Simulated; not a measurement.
Computed with an electronic-structure code, DFT PBE, scalar-relativistic, plane waves, PAW, and for the lanthanide a 4f-in-core norm-conserving potential. All cells share a 690 eV cutoff and Γ-centred k meshes spaced about 0.3 Å⁻¹ or finer (0.25 for metals, 2π included). No spin polarisation.

Temperature and zero-point effects are left out.

Compare these two cells of TbGa₂, each relaxed at this level.

A.

```cif
data_structure
_symmetry_space_group_name_H-M 'R-3m:H'
_symmetry_Int_Tables_number 166
_cell_length_a 3.9731
_cell_length_b 3.9731
_cell_length_c 15.8549
_cell_angle_alpha 90.000
_cell_angle_beta 90.000
_cell_angle_gamma 120.000
_cell_volume 216.75
loop_
_atom_site_label
_atom_site_type_symbol
_atom_site_symmetry_multiplicity
_atom_site_Wyckoff_symbol
_atom_site_fract_x
_atom_site_fract_y
_atom_site_fract_z
_atom_site_occupancy
Tb1 Tb 3 a 0.00000 0.00000 0.00000 1
Ga1 Ga 6 c 0.00000 0.00000 0.79450 1
```

B.

```cif
data_structure
_symmetry_space_group_name_H-M 'P6/mmm'
_symmetry_Int_Tables_number 191
_cell_length_a 4.2203
_cell_length_b 4.2203
_cell_length_c 4.0940
_cell_angle_alpha 90.000
_cell_angle_beta 90.000
_cell_angle_gamma 120.000
_cell_volume 63.15
loop_
_atom_site_label
_atom_site_type_symbol
_atom_site_symmetry_multiplicity
_atom_site_Wyckoff_symbol
_atom_site_fract_x
_atom_site_fract_y
_atom_site_fract_z
_atom_site_occupancy
Tb1 Tb 1 a 0.00000 0.00000 0.00000 1
Ga1 Ga 2 d 0.66667 0.33333 0.50000 1
```

Question: Which is lower in energy, and by how much?

Answer: B is lower, by 0.32 eV/atom. A has space group R-3m (No. 166), 24.1 Å³/atom and no gap on its mesh; B has the AlB2 type, space group P6/mmm (No. 191), 21.0 Å³/atom and no gap. Counting all near atoms (those within 1.25 times the shortest distance at each site; a plus sign parts nearer from farther groups), A has Tb 8, Ga 3+3 and B has Tb 12, Ga 3. The denser one is the lower, and pressure would at first widen the difference. Both come from trial cells of a structure search. B has the structure into which a cell as deposited in COD relaxes.

With atoms moved at random, B came back. A had no clear such test and can be a saddle point.

The lanthanide is trivalent by construction, without f bands, f moments or other valences.

Wall-clock times, where recorded: PBE cell relaxation (4 runs, 3 atoms), 43 s to 2.1 min each on one thread; PBE phonon run, 4.4 min on 3 threads. They ran on Intel Xeon 6975P-C (Granite Rapids). Launch command of the longest: `dft run input.yaml --threads 3 --pin off --max-ram 8448MiB --backend cpu --events-out ev --progress --plain --runs-dir out`. This isn't a like-for-like benchmark. The hosts were shared, and the program was a development build.
